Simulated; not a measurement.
# LuTe: what the functional changes

Aim: hold the geometry of LuTe and change the functional (LDA, PBEsol, r²SCAN), with LAPW and PAW, to see how pressure and electronic structure move. Some runs scale the volume too.

Method: DFT, scalar-relativistic, functionals as named in each step.

## Step 1: Starting point

Symmetry: Fm-3m, No. 225, cubic system. Conventional cell: a = 5.961 Å, b = 5.961 Å, c = 5.961 Å, α = 90.00°, β = 90.00°, γ = 90.00°. Lu (site symmetry m-3m) is surrounded by 6 Te at 2.98 Å. Around Te (site symmetry m-3m) lie 6 Lu at 2.98 Å.

As a file:

```
CELL_PARAMETERS angstrom
0.00000 2.98050 2.98050
2.98050 0.00000 2.98050
2.98050 2.98050 0.00000
ATOMIC_POSITIONS crystal
Lu 0.00000 0.00000 0.00000
Te 0.50000 0.50000 0.50000
```

Atoms are numbered in the order of the input: Lu1, Te2.

## Step 2: LDA, LAPW

input.yaml

```yaml
crystal:
  lattice:
    - [0.0, 2.9805, 2.9805]
    - [2.9805, 0.0, 2.9805]
    - [2.9805, 2.9805, 0.0]
  atoms:
    - { symbol: Lu, position: [0.0, 0.0, 0.0] }
    - { symbol: Te, position: [0.5, 0.5, 0.5] }
kpoints:
  mp_grid: { grid: [12, 12, 12] }
  band_path:
    path:
      - [0.0, 0.0, 0.0]
      - [0.5, 0.0, 0.5]
      - [0.625, 0.25, 0.625]
      - [0.375, 0.375, 0.75]
      - [0.0, 0.0, 0.0]
      - [0.5, 0.5, 0.5]
      - [0.5, 0.25, 0.75]
      - [0.5, 0.0, 0.5]
    npoints: 5
scf:
  occupations: { method: fermi_dirac, width: 0.03 }
hamiltonian:
  xc: lda
  pseudopotentials: { kind: all_electron, lapw: { basis_error: 0.001 } }
output:
  forces: true
  stress: true
  eigenvalues: true
```

On the command line:

```console
dft run input.yaml --threads 1 --pin off --max-ram 2048MiB --backend cpu --events-out ev --progress --plain --runs-dir out
```

## Step 3: LDA, PAW

input.yaml, as its differences from that of step 2:

```diff
@@ -25,3 +25,3 @@
   xc: lda
-  pseudopotentials: { kind: all_electron, lapw: { basis_error: 0.001 } }
+  pseudopotentials: { kind: paw }
 output:
@@ -30 +30,2 @@
   eigenvalues: true
+  efg: { contact_densities: true }
```

## Step 4: LDA, LAPW, volume × 0.96

input.yaml

```yaml
crystal:
  lattice:
    - [0.0, 2.940218035, 2.940218035]
    - [2.940218035, 0.0, 2.940218035]
    - [2.940218035, 2.940218035, 0.0]
  atoms:
    - { symbol: Lu, position: [0.0, 0.0, 0.0] }
    - { symbol: Te, position: [0.5, 0.5, 0.5] }
kpoints:
  mp_grid: { grid: [12, 12, 12] }
scf:
  occupations: { method: fermi_dirac, width: 0.03 }
hamiltonian:
  xc: lda
  pseudopotentials: { kind: all_electron, lapw: { basis_error: 0.001 } }
output:
  forces: true
  stress: true
  eigenvalues: true
```

## Step 5: LDA, PAW, volume × 0.96

input.yaml, as its differences from that of step 4:

```diff
@@ -14,3 +14,3 @@
   xc: lda
-  pseudopotentials: { kind: all_electron, lapw: { basis_error: 0.001 } }
+  pseudopotentials: { kind: paw }
 output:
@@ -19 +19,2 @@
   eigenvalues: true
+  efg: { contact_densities: true }
```

## Step 6: PBEsol, LAPW

input.yaml

```yaml
crystal:
  lattice:
    - [0.0, 2.9805, 2.9805]
    - [2.9805, 0.0, 2.9805]
    - [2.9805, 2.9805, 0.0]
  atoms:
    - { symbol: Lu, position: [0.0, 0.0, 0.0] }
    - { symbol: Te, position: [0.5, 0.5, 0.5] }
kpoints:
  mp_grid: { grid: [12, 12, 12] }
  band_path:
    path:
      - [0.0, 0.0, 0.0]
      - [0.5, 0.0, 0.5]
      - [0.625, 0.25, 0.625]
      - [0.375, 0.375, 0.75]
      - [0.0, 0.0, 0.0]
      - [0.5, 0.5, 0.5]
      - [0.5, 0.25, 0.75]
      - [0.5, 0.0, 0.5]
    npoints: 5
scf:
  occupations: { method: fermi_dirac, width: 0.03 }
hamiltonian:
  xc: pbesol
  pseudopotentials: { kind: all_electron, lapw: { basis_error: 0.001 } }
output:
  forces: true
  stress: true
  eigenvalues: true
```

## Step 7: PBEsol, PAW

input.yaml, as its differences from that of step 6:

```diff
@@ -25,3 +25,3 @@
   xc: pbesol
-  pseudopotentials: { kind: all_electron, lapw: { basis_error: 0.001 } }
+  pseudopotentials: { kind: paw }
 output:
@@ -30 +30,6 @@
   eigenvalues: true
+  efg: { contact_densities: true }
+  write_density: true
+  write_potential: true
+  elf: true
+  volumetric_format: npy
```

## Step 8: PBEsol, LAPW, volume × 0.96

input.yaml

```yaml
crystal:
  lattice:
    - [0.0, 2.940218035, 2.940218035]
    - [2.940218035, 0.0, 2.940218035]
    - [2.940218035, 2.940218035, 0.0]
  atoms:
    - { symbol: Lu, position: [0.0, 0.0, 0.0] }
    - { symbol: Te, position: [0.5, 0.5, 0.5] }
kpoints:
  mp_grid: { grid: [12, 12, 12] }
scf:
  occupations: { method: fermi_dirac, width: 0.03 }
hamiltonian:
  xc: pbesol
  pseudopotentials: { kind: all_electron, lapw: { basis_error: 0.001 } }
output:
  forces: true
  stress: true
  eigenvalues: true
```

## Step 9: PBEsol, PAW, volume × 0.96

input.yaml, as its differences from that of step 8:

```diff
@@ -14,3 +14,3 @@
   xc: pbesol
-  pseudopotentials: { kind: all_electron, lapw: { basis_error: 0.001 } }
+  pseudopotentials: { kind: paw }
 output:
@@ -19 +19,6 @@
   eigenvalues: true
+  efg: { contact_densities: true }
+  write_density: true
+  write_potential: true
+  elf: true
+  volumetric_format: npy
```

## Step 10: r²SCAN, LAPW

input.yaml

```yaml
crystal:
  lattice:
    - [0.0, 2.9805, 2.9805]
    - [2.9805, 0.0, 2.9805]
    - [2.9805, 2.9805, 0.0]
  atoms:
    - { symbol: Lu, position: [0.0, 0.0, 0.0] }
    - { symbol: Te, position: [0.5, 0.5, 0.5] }
kpoints:
  mp_grid: { grid: [12, 12, 12] }
  band_path:
    path:
      - [0.0, 0.0, 0.0]
      - [0.5, 0.0, 0.5]
      - [0.625, 0.25, 0.625]
      - [0.375, 0.375, 0.75]
      - [0.0, 0.0, 0.0]
      - [0.5, 0.5, 0.5]
      - [0.5, 0.25, 0.75]
      - [0.5, 0.0, 0.5]
    npoints: 5
scf:
  occupations: { method: fermi_dirac, width: 0.03 }
hamiltonian:
  xc: r2scan
  pseudopotentials: { kind: all_electron, lapw: { basis_error: 0.001 } }
output:
  forces: true
  stress: true
  eigenvalues: true
```

## Step 11: r²SCAN, PAW

input.yaml, as its differences from that of step 10:

```diff
@@ -25,3 +25,3 @@
   xc: r2scan
-  pseudopotentials: { kind: all_electron, lapw: { basis_error: 0.001 } }
+  pseudopotentials: { kind: paw }
 output:
@@ -30 +30,6 @@
   eigenvalues: true
+  efg: { contact_densities: true }
+  write_density: true
+  write_potential: true
+  elf: true
+  volumetric_format: npy
```

(Steps that only read results are left out.)

What does the calculation give? Wanted: pressure, LDA; pressure, PBEsol; pressure, r²SCAN; pressure, LDA, LAPW, volume × 0.96; pressure, PBEsol, LAPW, volume × 0.96.

**Answer**, as computed:

| quantity | value |
| --- | --- |
| pressure, LDA (LAPW) | -2.66 GPa |
| pressure, PBEsol (LAPW) | -0.39 GPa |
| pressure, r²SCAN (LAPW) | 2.21 GPa |
| pressure, LDA, LAPW, volume × 0.96 | 0.35 GPa |
| pressure, PBEsol, LAPW, volume × 0.96 | 2.81 GPa |

LAPW pressures run LDA (-2.7 GPa) < PBEsol (-0.4 GPa) < r²SCAN (2.2 GPa); a lower pressure means a smaller equilibrium volume. A straight line through the two LDA volumes puts zero pressure near 25.54 Å³/atom. A straight line through the two PBEsol volumes puts zero pressure near 26.35 Å³/atom. Over the pairs set side by side here (LDA, LDA, PBEsol, PBEsol, r²SCAN), PAW stays within 0.02 GPa of LAPW. Spin-orbit coupling is left out, though the cell holds Lu; in elements this heavy it can shift bands and gaps by tenths of an eV.

Time and hardware: 10 timed runs behind this (inputs of 2 atoms) took 7.6 to 34 s of wall time each (median 22 s), on one thread (processor not recorded). The program was a development build.
